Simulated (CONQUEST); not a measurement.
The system is HgPt.

```
Hg Pt
1.0
     2.97100    0.00000    0.00000
     0.00000    2.97100    0.00000
     0.00000    0.00000    3.82500
Hg Pt
1 1
Direct
  0.00000 0.00000 0.00000
  0.50000 0.50000 0.50000
```

| Quantity | Value |
| --- | --- |
| Program | CONQUEST 1.3 |
| Task | single point |
| Functional | PBE |
| Potentials or basis | PseudoDojo NC PBE, DZP, grid cutoff 120 Ha |
| k mesh | 9 × 9 × 7 |
| Occupations | fermi-dirac, width 0.05 eV |
| Spin | no spin polarisation |

On this cell: pressure 12.9 GPa; largest force under 0.003 eV/Å; band gap on the k mesh none (metal or under the smearing width).

The same run follows on a disturbed copy (atoms moved at random, drawn with an rms of 0.05 Å):

```xyz
2
Lattice="2.9710 0.0000 0.0000 0.0000 2.9710 0.0000 0.0000 0.0000 3.8250" Properties=species:S:1:pos:R:3 pbc="T T T"
Hg    2.9428    0.0389    3.8233
Pt    1.4568    1.4998    1.8265
```

Task: What does the disturbed cell give?

Result: The energy (extrapolated to zero smearing) moves by +21.1 meV/atom; pressure 14.0 GPa; largest force 1.034 eV/Å; band gap on the k mesh none (metal or under the smearing width).

Forces in eV/Å, atoms in the order of the input:
```
Hg  -0.003 -0.142 -0.994
Pt  -0.015  0.142  1.024
```

Stress tensor (GPa, compression positive):
```
14.46 -0.15  0.01
-0.15 14.36  0.33
 0.01  0.33 13.31
```

Caveats: the basis of atomic orbitals isn't converged, which shifts pressures, moduli and gaps.

Time and hardware: of two timed runs behind this (PBE single point), the shorter needed 73 s of wall time and the longer 78 s, on one thread of Intel Xeon Platinum 8375C (Ice Lake). Launch command: `OMP_NUM_THREADS=1 Conquest`. The hosts were shared with other jobs.
